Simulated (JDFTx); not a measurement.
Crystal: CsI.

```
Cs I
1.0
     4.56670    0.00000    0.00000
     0.00000    4.56670    0.00000
     0.00000    0.00000    4.56670
Cs I
1 1
Direct
  0.00000 0.00000 0.00000
  0.50000 0.50000 0.50000
```

```yaml
Program: JDFTx 1.7.0 (patched build)
Task: relaxation of cell and atoms
Functional: PBE
Potentials_or_basis: PseudoDojo-SR-PBE-0.5-standard
Cutoff: 952 eV
Density_cutoff: 7619 eV
k_mesh: 5 × 5 × 5
Occupations: fermi-dirac, width 0.05 eV
Spin: no spin polarisation
```

At the start: pressure 0.7 GPa; volume 47.62 Å³/atom.

**Question.** How do energy, volume and symmetry change on relaxing?

**Answer.** Over 6 steps the energy falls by 6.6 meV/atom and the volume is 50.68 Å³/atom (+6.4 %); space group Pm-3m (No. 221, to 0.05 Å).

The path:
```csv
step,energy change (eV),largest force (eV/Å),pressure (GPa),volume (Å³)
1,0.0000,0.0000,0.73,95.24
2,-0.0039,0.0000,0.61,96.16
3,-0.0131,0.0000,0.05,100.82
4,-0.0132,0.0000,0.00,101.30
5,-0.0132,0.0000,0.00,101.35
6,-0.0132,0.0000,0.00,101.35
```

Final structure:
```
Cs I
1.0
     4.66245    0.00000    0.00000
     0.00000    4.66245    0.00000
     0.00000    0.00000    4.66245
Cs I
1 1
Direct
  0.00000 0.00000 0.00000
  0.50000 0.50000 0.50000
```

Caveat: the plane waves are those of the starting cell, so after so large a change of volume the result is rough.

The PBE cell relaxation behind this (2 atoms in its input) needed 4.9 min of wall time on one thread of Intel Xeon Platinum 8375C (Ice Lake). Command: `jdftx -c 1 -i CsI.in -o CsI.out`. The host was shared, so the time is rough.
